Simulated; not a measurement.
Here is a calculation.

input.yaml

```yaml
crystal:
  lattice:
    - [3.861, 0.0, 0.0]
    - [-1.9305, 3.343724084, 0.0]
    - [0.0, 0.0, 5.297]
  atoms:
    - { symbol: Te, position: [0.6666666667, 0.3333333333, 0.75] }
    - { symbol: Te, position: [0.3333333333, 0.6666666667, 0.25] }
    - { symbol: Ni, position: [0.0, 0.0, 0.0], spin: 1.0 }
kpoints:
  mp_grid: { grid: [8, 8, 5] }
scf:
  occupations: { method: fermi_dirac, width: 0.05 }
hamiltonian:
  xc: pbesol
  pseudopotentials: { kind: all_electron, lapw: { basis_error: 0.002 } }
  hubbard:
    sites: [{ species: Ni, l: d, u_eff: 6 }]
    double_counting: fll
    projectors: ortho-atomic
magnetization:
  spin_polarized: true
output:
  forces: true
  stress: true
  eigenvalues: true
  dos: { projected: false, de: 0.1, e_range: [-20, 6] }
  hubbard: {}
```

Potentials or basis: all-electron LAPW, scalar-relativistic.

Run with:

```sh
$ dft run input.yaml --threads 4 --pin off --max-ram 12288MiB --backend cpu --events-out ev --progress --plain --runs-dir out
```

Q: Predict the net moment.

A: 0.33 μB per cell.

Q: Predict the band gap on the k mesh.

A: None (metal or under the smearing width).

Forces on the atoms (eV/Å):
```
Te   0.000  0.000  0.178
Te   0.000  0.000 -0.178
Ni   0.000  0.000  0.000
```

Caveat: the magnetic state may not be the lowest; the U is typed as a test and isn't derived for this compound; the density of states is complete only up to the lowest level of the last band computed. The state reached can hang on the start; a lower one may exist.

The run behind this (3 atoms in its input) needed 34 s of wall time on 4 threads of Arm Neoverse V2, with a peak memory of 0.7 GiB. The host was shared with other jobs. The program was a development build.
